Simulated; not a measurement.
SrAlGe: convergence with k mesh

Input of the first run (k mesh 2 × 2 × 2); the others differ in this setting and in those tied to it:

input.yaml

```yaml
crystal:
  lattice:
    - [4.2965194819, 0.0, 0.0]
    - [-2.148259741, 3.7208950192, 0.0]
    - [0.0, 0.0, 4.77902219]
  atoms:
    - { symbol: Sr, position: [0.0, 0.0, 0.0] }
    - { symbol: Ge, position: [0.3333333333, 0.6666666667, 0.5] }
    - { symbol: Al, position: [0.6666666667, 0.3333333333, 0.5] }
hamiltonian:
  xc: r2scan
  pseudopotentials: { kind: paw }
kpoints:
  mp_grid: { grid: [2, 2, 2] }
scf:
  occupations: { method: fermi_dirac, width: 0.1 }
output:
  forces: true
  stress: true
  eigenvalues: true
```

Potentials or basis: built-in PAW.

Launch:

```bash
$ dft run input.yaml --threads 2 --pin off --max-ram 5632MiB --backend cpu --events-out ev --progress --plain --runs-dir out
```

The cell comes from a database or a generator and needn't be the stable form of this composition.

Hardware: 2 threads of Arm Neoverse V1, on a shared host.

Problem. The values tried are 2 × 2 × 2, 3 × 3 × 2, 4 × 4 × 3, 5 × 5 × 4, 7 × 7 × 5, 8 × 8 × 6, 10 × 10 × 8, 12 × 12 × 9, loosest first. From which on does the pressure stay within 0.1 GPa of the tightest run that finished?

Solution. From 4 × 4 × 3 on.

| k mesh | energy less the tightest run, at zero smearing (meV/atom) | pressure (GPa) | SCF cycles | CPU time (s) | peak memory (GiB) |
| --- | --- | --- | --- | --- | --- |
| 2 × 2 × 2 | 302.01 | -0.09 | 7 | 3 | 0.45 |
| 3 × 3 × 2 | 136.88 | 0.45 | 8 | 4.2 | 0.45 |
| 4 × 4 × 3 | 4.54 | 0.06 | 7 | 4.5 | 0.46 |
| 5 × 5 × 4 | -5.76 | -0.05 | 7 | 6.7 | 0.48 |
| 7 × 7 × 5 | -3.00 | 0.02 | 8 | 10 | 0.5 |
| 8 × 8 × 6 | -1.18 | 0.01 | 8 | 15 | 0.53 |
| 10 × 10 × 8 | -0.23 | 0.02 | 8 | 25 | 0.56 |
| 12 × 12 × 9 | 0.00 | 0.02 | 8 | 34 | 0.59 |

Against the tightest run, the energy stays within 1 meV/atom from 10 × 10 × 8 on. Meshes of other sizes hit other points, so gaps and Fermi surfaces needn't settle smoothly. The tightest run that finished is the yardstick and may itself not be fully converged.

Caveat, for the tightest run too: the PAW data sets come from PBE, with cores solved anew for the run's functional, which leaves a small shift of forces and pressure.
